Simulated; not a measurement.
PbO (Litharge): the effect of functional

Crystal: PbO (Litharge).

```
Pb O
1.0
     4.06826    0.00000    0.00000
     0.00000    4.06826    0.00000
     0.00000    0.00000    5.10826
Pb O
2 2
Direct
  0.50000 0.00000 0.76000
  0.00000 0.50000 0.24000
  0.50000 0.50000 0.00000
  0.00000 0.00000 0.00000
```

The cell isn't the ideal one: volume scaled by 1.06.

Alike in all runs:

| Property | Result |
| --- | --- |
| Program | unnamed code |
| Task | single point |
| Potentials or basis | built-in PAW |
| k mesh | 7 × 7 × 6 |
| Occupations | fermi-dirac, width 0.05 eV |
| Spin | no spin polarisation |

```csv
functional,cutoff,gap on the mesh (eV),pressure (GPa),largest force (eV/Å)
LDA,420 eV (not typed: the program's choice for these potentials),1.46,-7.5,1.27
r2SCAN,500 eV (not typed: the program's choice for these potentials),1.79,-4.7,1.09
PBE,420 eV (not typed: the program's choice for these potentials),?,?,?
```

Question: What does the run with functional PBE give?

Answer: gap on the mesh 1.49 eV; pressure -1.5 GPa; largest force 0.71 eV/Å.

Caveats: odd divisions of the mesh miss points on the zone boundary, where band edges often lie, so the gap on the mesh can be too wide; spin-orbit coupling is left out, which as a rule narrows the gap of such compounds by several tenths of an eV; the PAW data sets come from PBE, with cores solved anew for the run's functional, which leaves a small shift of forces and pressure (some runs); forces of over 1 eV/Å show positions far from the minimum, so gaps and moduli don't describe the material at rest (some runs).

A k mesh can miss the band edges.

Wall times with 4 atoms in the input: PBE single point, 1.6 s; LDA single point, 1.6 s; r2SCAN single point, 3.5 s. They ran on 2 threads of Intel Xeon Platinum 8488C (Sapphire Rapids). Launch command: `dft run input.yaml --threads 2 --pin off --max-ram 5632MiB --backend cpu --events-out ev --progress --plain --runs-dir out`. Each time covers all that its run computed. The hosts were shared, and the program was a development build.
